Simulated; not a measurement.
**CrB2 under changes of volume**

One of the cells (7.817 Å³/atom); the others are scaled copies at fixed shape and fractional positions:

```
Cr B
1.0
     2.97000    0.00000    0.00000
    -1.48500    2.57210    0.00000
     0.00000    0.00000    3.07000
Cr B
1 2
Direct
  0.00000 0.00000 0.00000
  0.66667 0.33333 0.50000
  0.33333 0.66667 0.50000
```

* Program: an electronic-structure code
* Functional: PBEsol
* Potentials or basis: all-electron LAPW, scalar-relativistic
* Cutoff: 325 eV (chosen from the basis error)
* Basis error allowed: 0.001 eV/atom
* k mesh: 10 × 10 × 9
* Occupations: fermi-dirac, width 0.05 eV
* Spin: collinear spin, ferromagnetic start
* Starting moments: [3.0, 0.0, 0.0] μB

```tsv
volume (Å³/atom)	energy over the lowest point (meV/atom)	pressure (GPa)	moment (μB per cell)
7.348	1.69	4.7	0.84
7.505	0.00	-1.3	0.93
7.661	3.94	-6.7	1.04
7.817	12.75	-11.4	1.15
7.974	?	?	?
8.130	43.15	-19.4	1.34
8.286	64.06	-22.6	1.45
```

Q: What does the run at 7.974 Å³/atom give?

A: Energy over the lowest point 25.95 meV/atom; pressure -15.6 GPa; moment 1.25 μB per cell.

Worked out: A Birch-Murnaghan fit of order 3 (a polynomial in V^(-2/3)) to the other rows has its minimum at 7.47 Å³/atom with B0 = V·E''(V) = 274 GPa and B' = 4.0 at fixed shape and positions, which overstates the stiffness. It gives 25.99 meV/atom at 7.974 Å³/atom, against the run's 25.95, and -dE/dV = -15.7 GPa, against -15.6. A straight line through the other rows of the moment, of slope 0.652 μB per Å³/atom, gives 1.24 μB, against the run's 1.25.

Energies are extrapolated to zero smearing.

Caveats: a cell with one magnetic atom can't hold antiferromagnetic order, which such compounds often take.

Timing: 7 timed runs behind this (PBEsol single point; inputs of 3 atoms) needed 15 to 29 s of wall time each (median 16 s), on 4 threads of AMD EPYC 7R43 (Zen 3). Launch command: `dft run input.yaml --threads 4 --pin off --max-ram 12288MiB --backend cpu --events-out ev --progress --plain --runs-dir out`. The hosts were shared with other jobs. The program was a development build.
